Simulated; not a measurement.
# Th (Thorium): how the settings move a single-point run

How sensitive is a single-point run of Th (Thorium) to its settings? A reference run comes first, then one run with altered input.

Computed with an electronic-structure code (reference: DFT, r2SCAN, PAW with the program's default frozen-core files, scalar-relativistic; levels and slopes on a fine mesh, independent-particle optical spectra, unless a step's input says otherwise).

## Step 1: The structure to begin with

It takes space group Im-3m (No. 229, cubic). The conventional cell has a = 4.110 Å, b = 4.110 Å, c = 4.110 Å, α = 90.00°, β = 90.00°, γ = 90.00°. Th (site symmetry m-3m) is surrounded by 8 Th at 3.56 Å.

As a file:

```
Th
1.0
    -2.05500    2.05500    2.05500
     2.05500   -2.05500    2.05500
     2.05500    2.05500   -2.05500
Th
1
Direct
  0.00000 0.00000 0.00000
```

## Step 2: The reference run

Input file input.yaml:

```yaml
crystal:
  lattice:
    - [-2.055, 2.055, 2.055]
    - [2.055, -2.055, 2.055]
    - [2.055, 2.055, -2.055]
  atoms:
    - { symbol: Th, position: [0.0, 0.0, 0.0] }
kpoints:
  mp_grid: { grid: [12, 12, 12] }
scf:
  occupations: { method: fermi_dirac, width: 0.1 }
hamiltonian:
  xc: r2scan
  pseudopotentials: { kind: paw }
output:
  forces: true
  stress: true
  eigenvalues: true
  eigenstates:
    nscf_kmesh: { grid: [20, 20, 20] }
    de_dk: true
    e_range: [-14, 14]
  optics:
    e_range: [0, 30]
    de: 0.2
    sigma: 0.2
    bands: { spectra_wanted_up_to: 30 }
    nscf_kmesh: { grid: [20, 20, 20] }
    drude_damping: 0.1
checkpoint:
  write: ck
  write_wavefunctions: false
```

The run is started by

```console
$ dft run input.yaml --threads 1 --pin off --max-ram 3072MiB --backend cpu --events-out ev --progress --plain --runs-dir out
```

Excerpt of the output:

```text
[...]
Basis set: ecut = 500 eV, 935 PW (Γ), exchange–correlation on 108×108×108 points (64 copies of the dense FFT grid, shifted against one another)
[...]
k-points: 72 of 1728
[...]
SCF iter   1: F=—  HF=-13244.373192 eV  |F-HF|=—  |Δ(HF+E_count)|=         —  Δρ=7.78e-3  dr2=2.63e-2  dr2_τ=3.30e-3  ethr=1.77e-3  ⟨swp⟩=4.2  Hψ=3666  notcnv=0
preconditioner: auto → Kerker (q_TF=auto, 2.286 Å⁻¹)  [metal: Δε(μ)=0.044 eV  Ē_g=13.105 eV  σ=0.100 eV  W_gap=0.11  n_scr=12 (ndim 8)  ℏωp=19.9 eV  f_vac=0.000  D(μ)=1.54/eV (n_scr^D=12)]
SCF iter   2: F=—  HF=-13244.402628 eV  |F-HF|=—  |Δ(HF+E_count)|=   2.94e-2  Δρ=3.94e-3  dr2=6.85e-3  dr2_τ=4.46e-4  ethr=2.19e-4  ⟨swp⟩=2.1  Hψ=1889  notcnv=0
[...]
SCF iter   8: F=—  HF=-13244.401473 eV  |F-HF|=—  |Δ(HF+E_count)|=   1.41e-8  Δρ=6.42e-7  dr2=1.02e-10  dr2_τ=2.99e-12  ethr=8.32e-11  ⟨swp⟩=2.0  Hψ=1214  notcnv=0
SCF iter   9: F=-13244.401473 eV  HF=-13244.401473 eV  |F-HF|=1.09e-11  |Δ(HF+E_count)|=  2.56e-10  Δρ=7.10e-8  dr2=9.74e-13  dr2_τ=3.96e-14  ethr=1.00e-12  ⟨swp⟩=7.2  Hψ=3546  notcnv=0
[...]
SCF converged after 9 iterations
Free energy (F): -13244.401473 eV
[...]
E sigma→0 (E₀):  -13244.374633 eV
[...]
Fermi energy:    14.426185 eV
[...]
  P = ⅓ Tr σ = -3.4811 GPa (-34.811 kbar)
[...]
```

Wall time 2.4 min (1 thread of Arm Neoverse V1, shared host); peak memory 1.5 GiB.

## Step 3: Variant: xc_grid 3, accuracy high

input.yaml: that of step 2 with these lines changed.

```diff
@@ -32 +32,4 @@
   write_wavefunctions: false
+basis:
+  xc_grid: 3
+accuracy: high
```

The run is started by

```console
$ dft run input.yaml --threads 1 --pin off --max-ram 3072MiB --backend cpu --events-out ev --progress --plain --runs-dir out
```

What it wrote:

```text
Engine: dft
Pseudopotentials: kind: paw
Pseudopotential: Th, paw, valence charge 12, recommended cutoff 500 eV (meta_gga), Th.paw
Functional definition: r2SCAN
  parameter k0 = 0.174
  parameter k1 = 0.065
  parameter a1 = 4.9479
  exchange = r2scan_x(k0 = k0, k1 = k1, a1 = a1)
  correlation = r2scan_c
Crystal: 1 atoms, lattice volume = 34.713 Å³
Basis set: ecut = 500 eV, 935 PW (Γ), exchange–correlation on 90×90×90 points (27 copies of the dense FFT grid, shifted against one another)
Bands: 10, of which v1, the nominal top of the filled ones, is band 6 counted from 1 (5 counted from 0)
Symmetry: 48 space group operations
Space group: Im-3m (ITA 229), of the structure as read, at distance tolerance 3.3e-5 Å
k-points: 72 of 1728
Non-local potential: Th, projectors of the file, l = 0: 3, l = 1: 2, l = 2: 2, l = 3: 3
PAW form: soft (Blöchl's): semilocal exchange-correlation on the pseudo side does not see the compensation charge
PAW frozen core: Th, regenerated for the run's functional (the file was generated under x = pbe(κ = 0.804, μ = 0.2195149727645171), c = pbe(β = 0.06672455060314922))
PAW one-centre angular grid: Th, 974 points (default); XC on 160 Gauss nodes
Initial density: superposition of atomic densities (neutral atoms: chi_scale 0, normalization atom), corrected by the library's trained network
Initial wavefunctions: pseudopotential atomic-orbital guess
Functional: x = r2scan, c = r2scan; τ floored in thin density (d = 2e-4 eV/Å³)
SCF iter   1: F=—  HF=-13244.373192 eV  |F-HF|=—  |Δ(HF+E_count)|=         —  Δρ=7.78e-3  dr2=2.63e-2  dr2_τ=3.30e-3  ethr=1.77e-3  ⟨swp⟩=4.2  Hψ=3666  notcnv=0
preconditioner: auto → Kerker (q_TF=auto, 2.286 Å⁻¹)  [metal: Δε(μ)=0.044 eV  Ē_g=13.105 eV  σ=0.100 eV  W_gap=0.11  n_scr=12 (ndim 8)  ℏωp=19.9 eV  f_vac=0.000  D(μ)=1.54/eV (n_scr^D=12)]
SCF iter   2: F=—  HF=-13244.402632 eV  |F-HF|=—  |Δ(HF+E_count)|=   2.94e-2  Δρ=3.94e-3  dr2=6.85e-3  dr2_τ=4.24e-4  ethr=2.19e-4  ⟨swp⟩=2.1  Hψ=1889  notcnv=0
SCF iter   3: F=—  HF=-13244.401272 eV  |F-HF|=—  |Δ(HF+E_count)|=   1.36e-3  Δρ=8.24e-4  dr2=2.98e-4  dr2_τ=9.54e-6  ethr=5.71e-5  ⟨swp⟩=2.6  Hψ=1396  notcnv=0
SCF iter   4: F=—  HF=-13244.401447 eV  |F-HF|=—  |Δ(HF+E_count)|=   1.75e-4  Δρ=3.12e-4  dr2=3.03e-5  dr2_τ=1.20e-6  ethr=2.48e-6  ⟨swp⟩=2.8  Hψ=1213  notcnv=0
SCF iter   5: F=—  HF=-13244.401469 eV  |F-HF|=—  |Δ(HF+E_count)|=   2.19e-5  Δρ=1.21e-4  dr2=4.68e-6  dr2_τ=7.06e-8  ethr=2.53e-7  ⟨swp⟩=2.4  Hψ=1053  notcnv=0
SCF iter   6: F=—  HF=-13244.401472 eV  |F-HF|=—  |Δ(HF+E_count)|=   2.79e-6  Δρ=3.79e-5  dr2=4.38e-7  dr2_τ=3.32e-8  ethr=3.90e-8  ⟨swp⟩=2.7  Hψ=1230  notcnv=0
SCF iter   7: F=—  HF=-13244.401473 eV  |F-HF|=—  |Δ(HF+E_count)|=   1.12e-6  Δρ=5.58e-6  dr2=9.99e-9  dr2_τ=7.16e-10  ethr=3.65e-9  ⟨swp⟩=2.1  Hψ=1127  notcnv=0
SCF iter   8: F=—  HF=-13244.401473 eV  |F-HF|=—  |Δ(HF+E_count)|=   1.41e-8  Δρ=6.43e-7  dr2=1.03e-10  dr2_τ=2.95e-12  ethr=8.33e-11  ⟨swp⟩=2.0  Hψ=1214  notcnv=0
SCF iter   9: F=-13244.401473 eV  HF=-13244.401473 eV  |F-HF|=0.00e0  |Δ(HF+E_count)|=  2.47e-10  Δρ=7.28e-8  dr2=1.05e-12  dr2_τ=4.15e-14  ethr=1.00e-12  ⟨swp⟩=7.2  Hψ=3550  notcnv=0
SCF 1 converged in 9 iterations: F = -13244.401473 eV  dr2 = 1.05e-12
NSCF: frozen V_eff on 256 k-points
Optics k sum: 0 of 256 k-points
[...]
NSCF: frozen V_eff on 256 k-points
output.optics: what the bands over the 39 summed would add to eps1, eps2 and the energy-loss function is held between a lower and an upper bound (5 Lanczos steps). eps1, eps2 and their loss function (loss_summed_bands) are given on every row as the summed bands alone make them. Along an axis, on a row where the two bounds hold the loss function to about 1 % of the greater of itself and 0.5 % of |1/eps|, its cell (loss_completed) is given, with the completed eps1 and eps2 that it is formed of (a cell that is left empty reads nan in the table and null in the record). The two bounds hold it so along every axis on all 150 rows up to 30.000 eV. The run works to bound the rows up to 30.000 eV and no higher ones: a peak of the loss function over that energy may be left empty with no warning. To have the run work for it, set output.optics.bands.spectra_wanted_up_to to a higher energy. perfect_screening_sum, loss_f_sum_n_eff and, beside carriers, perfect_screening_limit are those of loss_summed_bands: over the bounded function the two sums would run over rows that are not all bounded, and lack what the bands left out lay past the top of the energy grid. Bounded is said of the bands left out alone, which are those that the basis at basis.ecutwfc holds: it says nothing of that cutoff, of the k-point mesh, of what the sum inside its cells errs by (eps2_relative_error), of the factors of all_electron_strengths, nor of how far the SCF is converged. The bands left out are taken at the k-points, and what their mean over the points' cells stands off that by is in neither bound: the run's estimate of it, which the test of a row counts in, is 0.01 % of |eps| at the most among the values given; where the mean stood off by over 0.5 % the points' spread read 0.1 to 3 times that
SCF converged after 9 iterations
Free energy (F): -13244.401473 eV
Harris-Foulkes:  -13244.401473 eV  (|F-HF|=0.00e0)
Internal energy: -13244.347792 eV  (E = F + TS)
E sigma→0 (E₀):  -13244.374633 eV
Entropy (-TS):   -0.053681 eV (-53.681 meV/atom)
Fermi energy:    14.426185 eV
--- Per-component energies (eV) ---
  E_band       = -22.169620
  E_kinetic    = 222.560865
  E_local      = -342.132245  (includes V_loc(G=0)·N_el)
  E_nonlocal   = 154.907559
  E_hartree    = 84.171703
  E_xc         = -371.566314
  E_vxc        = -194.449352  (∫ρ·V_xc dr)
  E_paw        = -12074.416637  (= ΣΔE_a)
  E_vpaw       = -41.565606  (= ΣTr[D̂ρ^β])
  E_aug_tail   = -0.000000  (compensation charges beyond the density's cutoff)
  E_vtau       = 10.165750  (kinetic-family band-sum trace: ∫τ·v_τ [+ j·A + Jᵃ·Aᵃ] dr)
  E_ewald      = -918.020522
  E_core_change = 0.147799  (= ΣΔE_core)
  E_smearing   = -0.053681  (= −TS)
  E_closure    = 0.000000  (closes the sum)
  Σ components = -13244.401473   (vs F -13244.401473, Δ=0.00e0)
--- Forces (eV/Å), atoms counted from 1 ---
  atom   1  Th     0.00000000     0.00000000     0.00000000
  max |Σ_I F_I| component: 6.93e-33 eV/Å
--- Stress (GPa, compression-positive) ---
       -3.481126       0.000000       0.000000
        0.000000      -3.481126       0.000000
        0.000000       0.000000      -3.481126
  P = ⅓ Tr σ = -3.4811 GPa (-34.811 kbar)
--- Band table (eV; the first three rows and the last of 72) ---
  k-point 0: bands = ["-26.3126", "-2.8286", "-2.8286", "-2.8286", "9.5513", "15.7213", "15.7213", "15.7213", "15.8742", "15.8742"]
  k-point 1: bands = ["-26.2992", "-2.9945", "-2.8744", "-2.8309", "9.8597", "15.2147", "15.2732", "15.7032", "15.9800", "16.2647"]
  k-point 2: bands = ["-26.2622", "-3.4188", "-2.9969", "-2.8372", "10.6395", "14.6763", "14.7710", "15.6708", "16.2164", "16.5652"]
  k-point 71: bands = ["-25.9610", "-4.1946", "-4.1946", "-4.1946", "11.5674", "11.5674", "16.1919", "16.6031", "16.6031", "16.6031"]
--- Fermi surface from the table of eigenstates, both spin states counted (twice the sheets' area in a run without spin) ---
  How far the three rows differ hints at the mesh's error and does not bound it.
  reading                E - E_F (eV)   area (Å⁻²)  resistivity times mean free path along x, y, z (Ω·m²), under one mean free path over the surface
  by tetrahedra                0.0094       30.777  9.9333e-16  9.9333e-16  9.9333e-16
  by the states' slopes       -0.0067       38.071  8.0301e-16  8.0301e-16  8.0301e-16
  on every second point        0.0373       27.076  1.1291e-15  1.1291e-15  1.1291e-15
```

It took 2.3 min on 1 thread of Arm Neoverse V1, shared host; peak memory 1.5 GiB.

The changed input (numerical grids and accuracy level) leaves the energy the same to the digits printed.

## Step 4: Comparison

| run | ending | energy change | pressure (GPa) | gap (eV) | force (eV/Å) | cycles | time |
| --- | --- | --- | --- | --- | --- | --- | --- |
| reference | converged | 0 | -3.5 | 0.00 | 0.00 | - | 2.4 min |
| 1: xc_grid 3, accuracy high | converged | 0.0 meV/atom | -3.5 | 0.00 | 0.00 | 9 | 2.3 min |

Residual by cycle in the longest SCF loop of each run; runs are numbered as in the table. The quantity is the density residual dr2, in eV.

| cycle | reference | run 1 |
| --- | --- | --- |
| 1 | 0.0263 | 0.0263 |
| 2 | 0.00685 | 0.00685 |
| 3 | 3.0e-4 | 3.0e-4 |
| 4 | 3.0e-5 | 3.0e-5 |
| 5 | 4.7e-6 | 4.7e-6 |
| 6 | 4.4e-7 | 4.4e-7 |
| 7 | 1.0e-8 | 1.0e-8 |
| 8 | 1.0e-10 | 1.0e-10 |
| 9 | 9.7e-13 | 1.0e-12 |

**Reading.** The changed input (numerical grids and accuracy level) leaves the energy the same to the digits printed.
